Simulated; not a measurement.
GdPd3 (Pm-3m), DFT, PBE, PAW with the program's default frozen-core files, scalar-relativistic.

Command: `dft run input.yaml --threads 2 --pin off --max-ram 6144MiB --backend cpu --events-out ev --progress --plain --runs-dir out`

```yaml
crystal:
  lattice:
    - [4.08, 0.0, 0.0]
    - [0.0, 4.08, 0.0]
    - [0.0, 0.0, 4.08]
  atoms:
    - { symbol: Gd, position: [0.0, 0.0, 0.0], spin: 6.9, spin_axis: [1.0, 0.0, 0.0] }
    - { symbol: Pd, position: [0.0, 0.5, 0.5] }
    - { symbol: Pd, position: [0.5, 0.0, 0.5] }
    - { symbol: Pd, position: [0.5, 0.5, 0.0] }
magnetization:
  noncollinear: true
  spin_spiral: { q: [0.125, 0.125, 0.0] }
kpoints:
  mp_grid: { grid: [8, 8, 8], shift: [0.5, 0.5, 0.0] }
scf:
  occupations: { method: fermi_dirac, width: 0.05 }
hamiltonian:
  xc: pbe
  pseudopotentials: { kind: paw }
output:
  forces: true
  stress: true
  eigenvalues: true
```

Q: How does this run end?

A: The program refused the input. The stress of a spin spiral is built on LAPW alone.
```
Error: magnetization.spin_spiral with output.stress: true / relax.cell: / md.ensemble: npt_langevin / elastic: without hamiltonian.pseudopotentials.kind: all_electron, on LAPW — the stress of a spin spiral is built on LAPW alone; take it there, or in a supercell in which the spiral closes
```

Time and hardware: the run behind this (4 atoms in its input) lasted 0.03 s of wall time on 2 threads of Arm Neoverse V1. The host was shared with other jobs. The program was a development build.
